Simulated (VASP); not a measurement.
# TiCo3 (Pm-3m) in VASP: notebook, part 3 of 3

VASP 6.6.1. Earlier steps stand in the parts before.

**5. Relaxation of cell and atoms, PBE+U, collinear spin, antiferromagnetic start**

INCAR

```
SYSTEM = TiCo3
PREC     = Accurate       ! precision mode
ENCUT    = 600            ! plane-wave cutoff, eV
EDIFF    = 1E-6           ! SCF threshold, eV
ISMEAR   = -1             ! smearing method
SIGMA    = 0.05           ! smearing width, eV
LREAL    = .FALSE.        ! projectors in reciprocal space
LASPH    = .TRUE.         ! aspherical terms in the spheres
NELM     = 100            ! most SCF steps
ALGO     = Normal         ! electronic algorithm
ISIF     = 3              ! what is computed and relaxed
LWAVE    = .FALSE.        ! write WAVECAR
LCHARG   = .FALSE.        ! write CHGCAR
ISPIN    = 2              ! spin polarisation
MAGMOM   = 2 -2 2 -1      ! initial moments
LORBIT   = 11             ! projections on sites
LMAXMIX  = 4              ! l up to which the mixer works
LDAU     = .TRUE.         ! DFT+U
LDAUTYPE = 2            
LDAUL    = 2 2            ! shell
LDAUU    = 5 5            ! U, eV
LDAUJ    = 0 0          
LDAUPRINT= 1            
GGA      = PE             ! functional
IBRION   = 2              ! ionic algorithm
NSW      = 40             ! ionic steps
EDIFFG   = -0.02          ! ionic threshold
```

KPOINTS

```
Automatic mesh
0
G
  6 6 6
  0 0 0
```

POSCAR

```
TiCo3
1.0
    3.5710000000      0.0000000000      0.0000000000
    0.0000000000      3.5710000000      0.0000000000
    0.0000000000      0.0000000000      3.5710000000
Co Ti
3 1
Direct
    0.5000000000      0.5000000000      0.0000000000
    0.5000000000      0.0000000000      0.5000000000
    0.0000000000      0.5000000000      0.5000000000
    0.0000000000      0.0000000000      0.0000000000
```

Potentials or basis: VASP PAW PBE potentials, release 64 (Co, Ti_sv).

Command:

```bash
$ cat potpaw_PBE.64/Co/POTCAR potpaw_PBE.64/Ti_sv/POTCAR > POTCAR
$ mpirun -np 1 vasp_std > vasp.out
```

OUTCAR:

```text
SYSTEM = TiCo3
   PREC = Accurate
   ENCUT = 600
   EDIFF = 1E-6
   ISMEAR = -1
   LREAL = .FALSE.
   LASPH = .TRUE.
   NELM = 100
   ISIF = 3
   ISPIN = 2
   LORBIT = 11
   GGA = PE
   IBRION = 2
   NSW = 40
   EDIFFG = -0.02

 ion  position               nearest neighbor table
   1  0.500  0.500  0.000-   2 2.53   3 2.53   4 2.53   2 2.53   3 2.53   2 2.53   4 2.53   2 2.53
                             3 2.53   4 2.53   3 2.53   4 2.53
   2  0.500  0.000  0.500-   1 2.53   3 2.53   4 2.53   1 2.53   4 2.53   1 2.53   3 2.53   1 2.53
                             3 2.53   4 2.53   4 2.53   3 2.53
   3  0.000  0.500  0.500-   1 2.53   2 2.53   4 2.53   1 2.53   4 2.53   2 2.53   4 2.53   4 2.53
                             1 2.53   2 2.53   1 2.53   2 2.53
   4  0.000  0.000  0.000-   1 2.53   2 2.53   3 2.53   2 2.53   3 2.53   1 2.53   3 2.53   3 2.53
                             1 2.53   2 2.53   2 2.53   1 2.53

  LATTYP: Found a simple cubic cell.
 ALAT       =     3.5710000000

  Lattice vectors:

 A1 = (   3.5710000000,   0.0000000000,   0.0000000000)
 A2 = (   0.0000000000,   3.5710000000,   0.0000000000)
 A3 = (   0.0000000000,   0.0000000000,   3.5710000000)

Analysis of symmetry for initial positions (statically):
=====================================================================
 Subroutine PRICEL returns:
 Original cell was already a primitive cell.

 Routine SETGRP: Setting up the symmetry group for a
 simple cubic supercell.

 Subroutine GETGRP returns: Found 48 space group operations
 (whereof 48 operations were pure point group operations)
[... 198 lines left out ...]

 k-point     1 :       0.0000    0.0000    0.0000
  band No.  band energies     occupation
      1     -46.3688      1.00000
      2     -22.7179      1.00000
      3     -22.5188      1.00000
      4     -22.5188      1.00000
      5       2.5441      1.00000
      6       4.5121      1.00000
[... 1728 lines left out ...]
--------------------------------------- Ionic step        9  -------------------------------------------

 number of electron      38.9999990 magnetization       0.3562499

 Free energy of the ion-electron system (eV)
  ---------------------------------------------------
  ext. energy  EPLUGINS =         0.00000000
  ---------------------------------------------------
  free energy    TOTEN  =       -16.03191522 eV

  energy without entropy =      -16.01494573  energy(sigma->0) =      -16.02343047

 E-fermi :   8.2625     XC(G=0): -11.9457

 val. band max:        8.2480770237   @ k =   0.5000   0.3333   0.5000
 cond. band min:       8.2710162045   @ k =   0.5000   0.3333   0.5000
 fundamental gap:      0.0229391809
 Fermi energy:         8.2625035004

 spin component 1

 k-point     1 :       0.0000    0.0000    0.0000
  band No.  band energies     occupation
      1     -49.1690      1.00000
      2     -25.7242      1.00000
      3     -25.1875      1.00000
      4     -25.1875      1.00000
      5       0.7083      1.00000
      6       2.5039      1.00000
[... 1322 lines left out ...]
  FREE ENERGIE OF THE ION-ELECTRON SYSTEM (eV)
  ---------------------------------------------------
  free  energy   TOTEN  =       -16.0319152226 eV

  energy  without entropy=      -16.0149457252  energy(sigma->0) =      -16.02343047

 reached required accuracy - stopping structural energy minimisation

 total charge

# of ion       s       p       d       tot
------------------------------------------
    1        0.434   0.374   7.308   8.116
    2        0.459   0.385   7.307   8.151
    3        0.434   0.374   7.308   8.116
    4        2.227   6.152   1.690  10.069
--------------------------------------------------
tot          3.553   7.287  23.614  34.453

 magnetization (x)

# of ion       s       p       d       tot
------------------------------------------
    1        0.020  -0.024   1.912   1.908
    2       -0.046  -0.085  -1.904  -2.035
    3        0.020  -0.024   1.912   1.908
    4       -0.015  -0.030  -1.026  -1.071
--------------------------------------------------
tot         -0.021  -0.163   0.893   0.709
```

CONTCAR:

```text
TiCo3
   1.00000000000000
     3.7305896826613987    0.0000000000000000    0.0000000000000000
    -0.0000000000000000    4.1079127352957530    0.0000000000000000
    -0.0000000000000000   -0.0000000000000000    3.7305896826613987
  Co              Ti
     3     1
Direct
     0.5000000000000000    0.5000000000000000    1.0000000000000000
     0.5000000000000000    0.0000000000000000    0.5000000000000000
     1.0000000000000000    0.5000000000000000    0.5000000000000000
     1.0000000000000000    0.0000000000000000    0.0000000000000000

  0.00000000E+00  0.00000000E+00  0.00000000E+00
  0.00000000E+00  0.00000000E+00  0.00000000E+00
  0.00000000E+00  0.00000000E+00  0.00000000E+00
  0.00000000E+00  0.00000000E+00  0.00000000E+00
```

Run time: 10 min. Hardware: 1 thread of AMD EPYC 9R45 (Zen 5), shared host; peak memory 0.21 GiB.

Results:

```yaml
Free_energy: -16.0319 eV
Relaxed_volume: 14.29 Å³/atom
Relaxed_cell: a = 3.731 Å, b = 4.108 Å, c = 3.731 Å, α = 90.00°, β = 90.00°, γ = 90.00°
Space_group_after_relaxing_to_0.05_Å: P4/mmm (No. 123)
Energy_gained_by_relaxing: 264.6 meV/atom
Ionic_steps: 9
Pressure_after_relaxing: 0.0 GPa
Band_gap_on_the_k_mesh: none (metal or under the smearing width)
Net_moment: 0.36 μB per cell
Site_moments: Co +1.91, -2.04; Ti -1.07 μB
Valence_electrons_inside_the_program's_atomic_spheres: Co 8.12, 8.15; Ti 10.07
```

The path:
```tsv
step	energy change (eV)	largest force (eV/Å)	pressure (GPa)	volume (Å³)
1	0.0000	0.0000	31.83	45.54
2	-0.9284	0.0000	-5.61	62.11
3	-1.0042	0.0000	0.10	57.47
4	-1.0046	0.0000	-0.34	57.83
5	-1.0303	0.0000	-0.50	57.73
6	-1.0583	0.0000	-0.29	57.43
7	-1.0584	0.0000	-0.26	57.40
8	-1.0584	0.0000	-0.24	57.41
9	-1.0585	0.0000	0.05	57.17
```

Final structure:
```
CELL_PARAMETERS angstrom
3.73059 0.00000 0.00000
0.00000 4.10791 0.00000
0.00000 0.00000 3.73059
ATOMIC_POSITIONS crystal
Co 0.50000 0.50000 0.00000
Co 0.50000 0.00000 0.50000
Co 0.00000 0.50000 0.50000
Ti 0.00000 0.00000 0.00000
```

Eigenvalues of the final occupation matrices:
```tsv
site	spin	trace	eigenvalues
site 1 d	1	4.62	0.92 0.92 0.92 0.93 0.94
site 1 d	2	2.71	0.07 0.08 0.85 0.86 0.86
site 2 d	1	2.71	0.02 0.10 0.84 0.84 0.90
site 2 d	2	4.62	0.91 0.91 0.92 0.93 0.94
site 3 d	1	4.62	0.92 0.92 0.92 0.93 0.94
site 3 d	2	2.71	0.07 0.08 0.85 0.86 0.86
site 4 d	1	0.34	0.04 0.05 0.06 0.06 0.14
site 4 d	2	1.37	0.08 0.17 0.17 0.26 0.68
```

Caveat: the electronic state changed during the relaxation; the volume moved by over 15 % at a fixed basis, so the end points are rough; the U is typed as a test and isn't derived for this compound. The state reached can hang on the start; a lower one may exist.

**6. For comparison**

An earlier run on the cell as given: functional PBE; potentials or basis VASP PAW PBE potentials, release 64 (Co, Ti_sv); cutoff 520 eV; k mesh 8 × 8 × 8; occupations fermi-dirac, width 0.05 eV; collinear spin, ferromagnetic start; starting moments [2.0, 2.0, 2.0, 1.0] μB.

- Pressure: 1.7 GPa
- Band gap on the k mesh: none (metal or under the smearing width)
- Net moment: 1.35 μB per cell
- Site moments: Co +0.54; Ti -0.21 μB
- Valence electrons inside the program's atomic spheres: Co 8.36; Ti 10.42

**7. Summary**

| task | level | spin | U | cell | k mesh | cutoff (eV) | gap on the mesh (eV) | pressure (GPa) | moment (μB) | relaxed volume (Å³/atom) |
| --- | --- | --- | --- | --- | --- | --- | --- | --- | --- | --- |
| relaxation of cell and atoms | PBE+U | collinear, antiferromagnetic start | Co d U = 2 eV, Ti d U = 2 eV | relaxed | 6 × 6 × 6 | 600 | none | 0.1 | 2.74 | 11.87 |
| relaxation of cell and atoms | PBE+U | collinear, antiferromagnetic start | Co d U = 3 eV, Ti d U = 3 eV | relaxed | 6 × 6 × 6 | 600 | none | 0.0 | 2.02 | 12.53 |
| relaxation of cell and atoms | PBE+U | collinear, antiferromagnetic start | Co d U = 4 eV, Ti d U = 4 eV | relaxed | 6 × 6 × 6 | 600 | none | 0.0 | 0.36 | 13.60 |
| relaxation of cell and atoms | PBE+U | collinear, antiferromagnetic start | Co d U = 5 eV, Ti d U = 5 eV | relaxed | 6 × 6 × 6 | 600 | none | 0.0 | 0.36 | 14.29 |
| single point | PBE | collinear, ferromagnetic start | - | as given | 8 × 8 × 8 | 520 | none | 1.7 | 1.35 | - |

Alike in all rows: potentials or basis VASP PAW PBE potentials, release 64 (Co, Ti_sv); smearing fermi-dirac 0.05 eV.

Caveats: the U is typed as a test and isn't derived for this compound (some runs); the volume moved by over 15 % at a fixed basis, so the end points are rough (some runs); the electronic state changed during the relaxation (some runs).

Total energies depend on the potentials used, so only differences within one code and one set of settings carry meaning.
